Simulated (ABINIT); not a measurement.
TaF3: single point with PBE

TaF3:

```
CELL_PARAMETERS angstrom
3.90120 0.00000 0.00000
0.00000 3.90120 0.00000
0.00000 0.00000 3.90120
ATOMIC_POSITIONS crystal
Ta 0.00000 0.00000 0.00000
F 0.00000 0.00000 0.50000
F 0.00000 0.50000 0.00000
F 0.50000 0.00000 0.00000
```

| Item | Value |
| --- | --- |
| Program | ABINIT 10.8.3 (patched build) |
| Task | single point |
| Functional | PBE |
| Potentials or basis | JTH PAW PBE v2.0 |
| Cutoff | 626 eV |
| k mesh | 7 × 7 × 7 |
| Occupations | fermi-dirac, width 0.05 eV |
| Spin | no spin polarisation |
| Fine-grid cutoff | 1224.51 eV |
| Exchange and correlation inside the PAW spheres | full angular mesh (pawxcdev 0, this build's default; the released program takes 1) |

```json
{
  "Pressure": "25.1 GPa",
  "Band gap on the k mesh": "none (metal or under the smearing width)"
}
```

Levels at points of the mesh, in eV from the Fermi level:
```tsv
k point	band 14	band 15	band 16	band 17	band 18	band 19	band 20	band 21
(0.00, 0.00, 0.00)	-9.22	-9.22	-9.22	-1.24	-1.24	-1.24	-0.50	2.63
```

It took 53 s on 1 thread of Arm Neoverse V2, on a shared host, peak memory 0.13 GiB.

Caveat: so large a pressure means that the cell lies far from this level's equilibrium, or that cutoff or potentials fall short; the atomic spheres overlap. Spin-orbit coupling is left out, which matters for the levels of Ta.
